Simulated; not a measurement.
How far is PAW off for BeSe?

```
Be Se
1.0
     0.00000    2.58397    2.58397
     2.58397    0.00000    2.58397
     2.58397    2.58397    0.00000
Be Se
1 1
Direct
  0.00000 0.00000 0.00000
  0.75000 0.75000 0.75000
```

Atoms are numbered in the order listed.

Structure from Materials Project entry mp-1541 (possibly hypothetical), not relaxed further.

Methods: DFT, r2SCAN, PAW with the program's default frozen-core files, scalar-relativistic; DFT, r2SCAN, all-electron PAW with datasets made for the crystal, scalar-relativistic; DFT, r2SCAN, all-electron LAPW, scalar-relativistic.

For PAW: a Γ-centred 8×8×8 k mesh, Fermi–Dirac smearing of 0.03 eV, cutoff 500 eV, no spin polarisation; the PAW files were made with PBE, and the program remakes their frozen cores for this functional. The crystal-made all-electron datasets (AE datasets) take a cutoff of 340 eV at this cell. LAPW targets a basis error of 1 meV/atom. The runs share mesh, smearing and spin set-up. Plane-wave (PAW) pressures include the program's estimate of the Pulay term.

Stress and pressure are positive in compression.

Levels count from the top of the valence band.

```csv
quantity,PAW,AE datasets,LAPW
pressure (GPa),?,-0.23,-0.22
band gap (eV),3.132,3.131,3.131
highest filled level at K (eV),-2.224,-2.224,-2.224
lowest empty level at K (eV),4.266,4.265,4.265
highest filled level at X (eV),-2.670,-2.670,-2.670
lowest empty level at X (eV),3.132,3.131,3.131
highest filled level at Γ (eV),0.000,0.000,0.000
lowest empty level at Γ (eV),5.009,5.011,5.011
```

**Question.** Give the missing entry: row "pressure (GPa)", column "PAW".

**Answer.** -0.27.

Run times: 3 timed runs behind this (inputs of 2 atoms) took 13 to 27 s of wall time each, on one thread (processor not recorded). The program was a development build.
